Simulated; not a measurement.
Crystal: ThSb.

```xyz
2
Lattice="0.0000 3.1590 3.1590 3.1590 0.0000 3.1590 3.1590 3.1590 0.0000" Properties=species:S:1:pos:R:3 pbc="T T T"
Th    0.0000    0.0000    0.0000
Sb    3.1590    3.1590    3.1590
```

* Program: an electronic-structure code
* Task: single point
* Functional: PBE
* Potentials or basis: all-electron LAPW, scalar-relativistic
* Cutoff: 178 eV (chosen from the basis error)
* Basis error allowed: 0.001 eV/atom
* k mesh: 7 × 7 × 7
* Occupations: fermi-dirac, width 0.05 eV
* Spin: no spin polarisation

On this cell: pressure 2.1 GPa; largest force zero by symmetry; band gap on the k mesh none (metal or under the smearing width).

The same run follows on a disturbed copy (atoms moved at random, drawn with an rms of 0.05 Å):

```
CELL_PARAMETERS angstrom
0.00000 3.15900 3.15900
3.15900 0.00000 3.15900
3.15900 3.15900 0.00000
ATOMIC_POSITIONS crystal
Th 0.97890 0.00923 0.00103
Sb 0.50315 0.49643 0.51025
```

Problem. What changes?

Solution. The energy (extrapolated to zero smearing) moves by +24.5 meV/atom; pressure 2.5 GPa; largest force 0.872 eV/Å; band gap on the k mesh none (metal or under the smearing width).

Forces on the atoms (eV/Å):
```
Th  -0.085  0.824  0.272
Sb   0.085 -0.824 -0.272
```

Stress tensor (GPa, compression positive):
```
 2.07  0.04  0.01
 0.04  3.18 -0.13
 0.01 -0.13  2.19
```

Caveats: spin-orbit coupling is left out, which moves the levels of the heavy elements.

Cost: of two timed runs behind this (PBE single point; inputs of 2 atoms), the shorter needed 4.5 s of wall time and the longer 56 s, on 2 threads of Arm Neoverse V1. Launch command: `dft run input.yaml --threads 2 --pin off --max-ram 6144MiB --backend cpu --events-out ev --progress --plain --runs-dir out`. The hosts were shared, so the times are rough. The program was a development build.
